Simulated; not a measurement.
CoO: the effect of functional

Crystal: CoO.

```xyz
4
Lattice="3.1544 0.0000 0.0000 -1.5772 2.7318 0.0000 0.0000 0.0000 5.1580" Properties=species:S:1:pos:R:3 pbc="T T T"
Co    0.0000    1.8212    2.5964
Co    0.0000    0.0000    0.0179
O     0.0000    1.8212    4.4955
O     0.0000    0.0000    1.9168
```

Measurements of this composition are mostly on another form, of space group No. 225.

The cell isn't the ideal one: volume scaled by 0.96.

Alike in all runs:

```yaml
Program: an electronic-structure code
Task: single point
Potentials_or_basis: all-electron LAPW, scalar-relativistic
Cutoff: 426 eV (chosen from the basis error)
Basis_error_allowed: 0.002 eV/atom
k_mesh: 10 × 10 × 5
Occupations: fermi-dirac, width 0.05 eV
Spin: collinear spin, ferromagnetic start
Starting_moments: "[2.0, 2.0, 0.0, 0.0] μB"
```

Q: One run gave: gap on the mesh 0.81 eV; pressure 7.4 GPa. Which functional did it use?
A. PBEsol
B. LDA
C. r2SCAN

A: C.

| functional | gap on the mesh (eV) | pressure (GPa) |
| --- | --- | --- |
| LDA | none | -14.0 |
| PBEsol | none | -5.2 |
| r2SCAN | 0.81 | 7.4 |

Caveats: the starting moments weren't kept; semilocal functionals often make such compounds metallic where correlation or magnetic order opens a gap, which also shifts bond lengths (some runs); an odd mesh through Γ misses points on the zone boundary, where band edges often lie (some runs).

A gap of «none» marks a metal or a gap under the smearing width.

Wall times with 4 atoms in the input: PBEsol single point, 98 s; LDA single point, 1.9 min; r2SCAN single point, 1.9 min. They ran on 4 threads of Intel Xeon at 2.7 GHz. Launch command: `dft run input.yaml --threads 4 --pin off --max-ram 12288MiB --backend cpu --events-out ev --progress --plain --runs-dir out`. This isn't a like-for-like benchmark. The hosts were shared, and the program was a development build.
